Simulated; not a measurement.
## Cs2AgSbBr6, space group Fm-3m: a single point from a YAML input, step by step

Program: the Python package of the program (0.2.0).

The cells in order, each with its output:

In [1]:
```python
from collections import Counter
import json

import dft as az
import numpy as np
```

In [2]:
```python
INPUT = """
crystal:
  lattice:
    - [0.0, 5.689253, 5.689253]
    - [5.689253, 0.0, 5.689253]
    - [5.689253, 5.689253, 0.0]
  atoms:
    - { symbol: Cs, position: [0.75, 0.75, 0.75] }
    - { symbol: Cs, position: [0.25, 0.25, 0.25] }
    - { symbol: Ag, position: [0.5, 0.5, 0.5] }
    - { symbol: Sb, position: [0.0, 0.0, 0.0] }
    - { symbol: Br, position: [0.751554, 0.248446, 0.248446] }
    - { symbol: Br, position: [0.248446, 0.248446, 0.751554] }
    - { symbol: Br, position: [0.248446, 0.751554, 0.751554] }
    - { symbol: Br, position: [0.248446, 0.751554, 0.248446] }
    - { symbol: Br, position: [0.751554, 0.248446, 0.751554] }
    - { symbol: Br, position: [0.751554, 0.751554, 0.248446] }
kpoints:
  mp_grid: { grid: [3, 3, 3] }
hamiltonian:
  xc: pbe
scf:
  occupations: { method: fixed }
basis:
  ecutwfc: "16 Ha"
output:
  forces: true
  stress: true
"""
```

In [3]:
```python
out = az.Session.from_yaml(INPUT).plan().execute()
summary = out.report
```

In [4]:
```python
sorted(key for key in summary if key.endswith("_ev"))
```
Out [4]:
```text
['energy_sigma0_ev', 'entropy_ts_ev', 'fermi_energy_ev', 'free_energy_ev', 'gap_by_band_count_ev',
 'harris_foulkes_ev', 'internal_energy_ev', 'lagrangian_ev', 'lagrangian_sigma0_ev']
```

In [5]:
```python
summary["n_iterations"], summary["closed_by"]
```
Out [5]:
```text
(7, 'deck_thresholds')
```

In [6]:
```python
for key in ("converged", "n_iterations", "n_electrons", "n_kpoints", "n_pw", "n_symmetry_ops", "free_energy_ev", "fermi_energy_ev"):
    print(f"{key:18s} {summary[key]}")
```
```text
converged          True
n_iterations       7
n_electrons        94.0
n_kpoints          4
n_pw               7631
n_symmetry_ops     48
free_energy_ev     -42126.62112355877
fermi_energy_ev    3.585829810054816
```

In [7]:
```python
# forces in eV per angstrom
forces = np.array(summary["forces_ev_ang"])
norms = np.linalg.norm(forces, axis=1)
print("largest force {:.4f} eV/A on atom {}".format(norms.max(), norms.argmax()))
print(np.array2string(forces, precision=4, suppress_small=True))
```
```text
largest force 0.0290 eV/A on atom 5
[[ 0.    -0.    -0.   ]
 [ 0.     0.     0.   ]
 [ 0.    -0.    -0.   ]
 [ 0.    -0.     0.   ]
 [ 0.029 -0.    -0.   ]
 [-0.    -0.     0.029]
 [-0.029  0.    -0.   ]
 [ 0.     0.029 -0.   ]
 [ 0.    -0.029  0.   ]
 [ 0.    -0.    -0.029]]
```

In [8]:
```python
# pressure is a third of the trace
stress = np.array(summary["stress_gpa"])
print(f"pressure {np.trace(stress) / 3:.3f} GPa")
np.round(stress, 3) + 0.0
```
```text
pressure -0.008 GPa
```
Out [8]:
```text
array([[-0.008,  0.   ,  0.   ],
       [ 0.   , -0.008,  0.   ],
       [ 0.   ,  0.   , -0.008]])
```

In [9]:
```python
told = Counter((n["data"]["severity"], n["data"]["kind"]) for n in out.notices if n["event"] == "notice")
for (severity, kind), count in sorted(told.items()):
    print(f"{severity:8s} {kind} x{count}")
```
```text
audit    band_cg_iterations x1
audit    loop_bands_changed x1
audit    preconditioner_resolved x1
```

In [10]:
```python
keep = ["free_energy_ev", "energy_sigma0_ev", "fermi_energy_ev", "n_iterations", "converged", "magnetization_mub", "n_kpoints"]
with open("cs2agsbbr6.json", "w") as handle:
    json.dump({key: summary[key] for key in keep}, handle, indent=1)
```

`cs2agsbbr6.json`, as written:
```json
{
 "free_energy_ev": -42126.62112355877,
 "energy_sigma0_ev": -42126.62112355877,
 "fermi_energy_ev": 3.585829810054816,
 "n_iterations": 7,
 "converged": true,
 "magnetization_mub": 0.0,
 "n_kpoints": 4
}
```

Reading the output:
- Total energies depend on the potentials; only differences at equal settings carry meaning. A total without «per atom» is that of the cell as typed.
- Along an axis with an odd division the mesh misses the point at one half; a gap read on a finite mesh is an upper bound on this functional's gap.
- Semilocal gaps usually lie well under measured ones.
- Under fixed occupations the level called the Fermi level is the highest filled one on the SCF mesh; off the mesh a filled band can lie a little above it.
- Only differences from the Fermi energy are physical; the zero of the scale is a convention.
- Pressure is positive in compression.
- The structure comes from a database of computed cells and needn't be a stable or known phase.
- Levels are Kohn-Sham eigenvalues on this mesh, without spin-orbit coupling.
- Finished in 6.4 s on 1 thread of Arm Neoverse V1 (shared host), peak memory 0.69 GiB.

(Lines on the test bed's own set-up are left out of the output.)
